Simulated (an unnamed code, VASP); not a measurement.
# One calculation of Si, two programs

```
Si
1.0
     0.00000    2.72185    2.72185
     2.72185    0.00000    2.72185
     2.72185    2.72185    0.00000
Si
2
Direct
  0.75000 0.75000 0.75000
  0.50000 0.50000 0.50000
```

Alike in both runs: functional r2SCAN; k mesh 8 × 8 × 8; occupations gaussian, width 0.02 eV; no spin polarisation.

The unnamed code relaxed the structure, and its values are those at the end. VASP's run is a single point on that final structure, the one shown.

|  | VASP | unnamed code |
| --- | --- | --- |
| version | VASP 6.6.1 | unnamed code |
| potentials or method | VASP PAW PBE potentials, release 64 (Si) | scalar-relativistic, plane waves, PAW |
| plane-wave cutoff (eV) | 520 | 500 |
| valence electrons in the cell | 8 | 8 |

|  | VASP | unnamed code | unnamed code less VASP |
| --- | --- | --- | --- |
| gap on the k mesh at the Fermi level (eV) | 0.83 | 0.81 | -0.015 |
| least direct gap on the mesh (eV) | 2.75 | 2.74 | -0.016 |
| pressure (GPa) | -0.2 | 0.0 | +0.24 |

Caveats: the PAW data sets were made with another functional, which shifts forces and pressure a little (VASP). r2SCAN opens gaps a little over a GGA but as a rule still falls short of measured ones. A k mesh can miss the band edges.

Cost of the runs:

|  | unnamed code | VASP |
| --- | --- | --- |
| wall time | 2.1 s | not given |
| run on | 8 threads | 1 core |
| processor | Intel Xeon at 2.7 GHz | Intel Xeon Platinum 8488C (Sapphire Rapids) |
| launch command | `dft run input.yaml --threads 8 --pin off --max-ram 20480MiB --backend cpu --events-out ev --progress --plain --runs-dir out` | `mpirun -np 1 vasp_std > vasp.out` |

Each time is that of a single run on a host shared with other jobs, which can slow it. The unnamed code's time covers its whole relaxation, of 2 steps. The unnamed code was a development build.
